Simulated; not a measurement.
Crystal: LaF3.

```xyz
4
Lattice="0.0000 2.9316 2.9316 2.9316 0.0000 2.9316 2.9316 2.9316 0.0000" Properties=species:S:1:pos:R:3 pbc="T T T"
La    0.0000    0.0000    0.0000
F     4.3975    4.3975    4.3975
F     1.4658    1.4658    1.4658
F     2.9316    2.9316    2.9316
```

Measurements of this composition are mostly on another form, of space group No. 165.

```yaml
Program: an electronic-structure code
Task: single point
Functional: PBE
Potentials_or_basis: built-in PAW
Cutoff: "420 eV (not typed: the program's choice for these potentials)"
k_mesh: 8 × 8 × 8
Occupations: fermi-dirac, width 0.05 eV
Spin: no spin polarisation
```

On this cell: pressure 0.3 GPa; largest force zero by symmetry; band gap on the k mesh 4.93 eV, direct.

The same run follows on a disturbed copy (atoms moved at random, drawn with an rms of 0.05 Å):

```
CELL_PARAMETERS angstrom
0.00000 2.93164 2.93164
2.93164 0.00000 2.93164
2.93164 2.93164 0.00000
ATOMIC_POSITIONS crystal
La 0.01086 0.98258 0.01511
F 0.75193 0.74190 0.74757
F 0.23686 0.26266 0.25918
F 0.50343 0.49343 0.51008
```

Problem. What changes?

Solution. The energy moves by +8.3 meV/atom; pressure 0.8 GPa; largest force 0.505 eV/Å; band gap on the k mesh 4.87 eV, indirect (least direct gap 4.87 eV).

Forces in eV/Å, atoms in the order of the input:
```
La   0.060 -0.222  0.072
F    0.275  0.222  0.041
F   -0.394  0.300 -0.100
F    0.058 -0.299 -0.012
```

Stress tensor (GPa, compression positive):
```
 0.87  0.06 -0.06
 0.06  0.69  0.99
-0.06  0.99  0.87
```

Caveats: spin-orbit coupling is left out, which moves the levels of the heavy elements.

A k mesh can miss the band edges.

Of two timed runs behind this (PBE single point; inputs of 4 atoms), the shorter needed 0.6 s of wall time and the longer 7.4 s, on 2 threads of Intel Xeon Gold 6455B (Sapphire Rapids). Launch command: `dft run input.yaml --threads 2 --pin off --max-ram 5120MiB --backend cpu --events-out ev --progress --plain --runs-dir out`. The hosts were shared, so the times are rough. The program was a development build.
